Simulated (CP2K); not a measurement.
CaS (Oldhamite):

```
CELL_PARAMETERS angstrom
4.02061 0.00000 0.00000
2.01030 3.48195 0.00000
2.01030 1.16065 3.28281
ATOMIC_POSITIONS crystal
Ca 0.00000 0.00000 0.00000
S 0.50000 0.50000 0.50000
```

Program: CP2K 2026.2. Alike in all runs: task band structure; no spin polarisation; cell as given; k mesh 8 × 8 × 8. Hardware: 1 thread of Arm Neoverse V2, with other jobs on the host.

Q: Order these runs on this cell by their wall time, lowest first.
A. level r2SCAN; potentials or basis POTENTIAL_UZH Ca GTH-SCAN-q10, S GTH-SCAN-q6; TZVP-MOLOPT-SCAN-GTH basis; smearing fermi-dirac 0.01 eV; NGRIDS 5; points a segment of the path (NPOINTS) 6; bands added on the path 2; CUTOFF of the grids 675 Ry
B. level PBEsol; potentials or basis POTENTIAL_UZH Ca GTH-PBE-q10, S GTH-PBE-q6; TZVP-MOLOPT-PBE-GTH basis; smearing fermi-dirac 0.01 eV; NGRIDS 5; points a segment of the path (NPOINTS) 6; bands added on the path 2; CUTOFF of the grids 450 Ry
C. level TB-mBJ; potentials or basis POTENTIAL_UZH Ca GTH-PBE-q10, S GTH-PBE-q6; TZVP-MOLOPT-PBE-GTH basis; smearing fermi-dirac 0.05 eV; NGRIDS 4; points a segment of the path (NPOINTS) 10; bands added on the path 6; CUTOFF of the grids 675 Ry

A: B (15 s), A (46 s), C (100 s).

Caveats: this is a model potential without an energy functional, so only levels have meaning (some runs).
